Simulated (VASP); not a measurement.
Crystal: MgAu.

```
Au Mg
1.0
     3.25900    0.00000    0.00000
     0.00000    3.25900    0.00000
     0.00000    0.00000    3.25900
Au Mg
1 1
Direct
  0.00000 0.00000 0.00000
  0.50000 0.50000 0.50000
```

```yaml
Program: VASP 6.6.1
Task: relaxation of cell and atoms
Functional: PBE
Potentials_or_basis: VASP PAW PBE potentials, release 64 (Au_sv_GW, Mg_sv_GW)
Cutoff: 680 eV
k_mesh: 8 × 8 × 8
Occupations: methfessel-paxton, width 0.2 eV
Spin: no spin polarisation
```

At the start: pressure 3.5 GPa; volume 17.31 Å³/atom.

Q: Where does the relaxation end?

A: Over 11 steps the energy falls by 10.0 meV/atom and the volume is 18.03 Å³/atom (+4.2 %); space group Pm-3m (No. 221, to 0.05 Å).

Step by step:
| step | energy change (eV) | largest force (eV/Å) | pressure (GPa) | volume (Å³) |
| --- | --- | --- | --- | --- |
| 1 | 0.0000 | 0.0000 | 3.52 | 34.61 |
| 2 | -0.0047 | 0.0000 | 2.97 | 34.81 |
| 3 | -0.0118 | 0.0000 | 1.99 | 35.18 |
| 4 | -0.0177 | 0.0000 | 0.77 | 35.66 |
| 5 | -0.0202 | 0.0000 | -0.46 | 36.20 |
| 6 | -0.0201 | 0.0000 | -0.44 | 36.19 |
| 7 | -0.0201 | 0.0000 | -0.42 | 36.18 |
| 8 | -0.0201 | 0.0000 | -0.37 | 36.16 |
| 9 | -0.0202 | 0.0000 | -0.32 | 36.13 |
| 10 | -0.0200 | 0.0000 | -0.24 | 36.10 |
| 11 | -0.0200 | 0.0000 | -0.17 | 36.07 |

Final structure:
```
Au Mg
1.0
     3.30405    0.00000    0.00000
     0.00000    3.30405    0.00000
     0.00000    0.00000    3.30405
Au Mg
1 1
Direct
  0.00000 0.00000 0.00000
  0.50000 0.50000 0.50000
```

Run time: the PBE cell relaxation behind this (2 atoms in its input) took 2.6 min (wall time) on one MPI rank of AMD EPYC 9R45 (Zen 5). The host was shared with other jobs, which can slow a run.
